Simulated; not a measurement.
## Two inputs for KNaSO4

Cell: a computed structure from the Materials Project (it need not be an observed phase), atoms as given.

Space group P-3m1 (No. 164); a = 5.6838, c = 7.2596 Å, γ = 120.00°.

| site | Wyckoff | site symmetry | x | y | z |
| --- | --- | --- | --- | --- | --- |
| K | 2d | 3m. | 0.3333 | 0.6667 | 0.6643 |
| Na3 | 1b | -3m. | 0.0000 | 0.0000 | 0.5000 |
| Na4 | 1a | -3m. | 0.0000 | 0.0000 | 0.0000 |
| S | 2d | 3m. | 0.3333 | 0.6667 | 0.2155 |
| O7 | 6i | .m. | 0.8099 | 0.6198 | 0.7114 |
| O11 | 2d | 3m. | 0.6667 | 0.3333 | 0.9862 |

One atom of each set is listed.

Reference run. Computed with an electronic-structure code: DFT, PBE, plane waves and PAW, scalar-relativistic, 420 eV cutoff, Γ-centred 4×4×3 k-points, Fermi–Dirac smearing 0.02 eV.

(1) The input is changed as follows: `hamiltonian.dispersion`: not typed → d4; `total_charge`: not typed → -1. What happens to V_zz (10²¹ V/m²) and η?

Answers

(1) 

| site | V_zz reference | η reference | V_zz changed | η changed |
| --- | --- | --- | --- | --- |
| K | -0.33 | 0.00 | -0.55 | 0.00 |
| Na3 | -0.32 | 0.00 | -0.42 | 0.00 |
| Na4 | -0.34 | 0.00 | -0.38 | 0.00 |
| S | -1.74 | 0.00 | -1.89 | 0.00 |
| O7 | 13.59 | 0.03 | 13.17 | 0.02 |
| O11 | 12.95 | 0.00 | 12.64 | 0.00 |

The largest change of V_zz is on O7, from 13.59 to 13.17. In per cent, |V_zz| changes by -3 to -2 on O (all sites that start above 2). The dispersion term itself leaves the density as it is. The changed cell holds a charge of -1 on a uniform background, so it isn't the neutral crystal. It has an odd number of electrons and no spin polarisation, so the extra carrier is shared by both spins and spread out, where a real one carries spin and can localise. At these positions the changed run has forces up to 0.6 eV/Å, so its atoms aren't at their own equilibrium. The gap no longer holds the Fermi energy in the changed run, so its gradients also hang on the k-mesh and the smearing. SCF iterations: 7 and 9.

Time and hardware: of two timed runs behind this (inputs of 14 atoms), the shorter needed 6.5 s of wall time and the longer 7.3 s, on one thread of Intel Xeon 6975P-C (Granite Rapids). Launch command: `dft run input.yaml --threads 1 --pin off --max-ram 2560MiB --backend cpu --events-out ev --progress --plain --runs-dir out`. The hosts were shared, and the program was a development build.
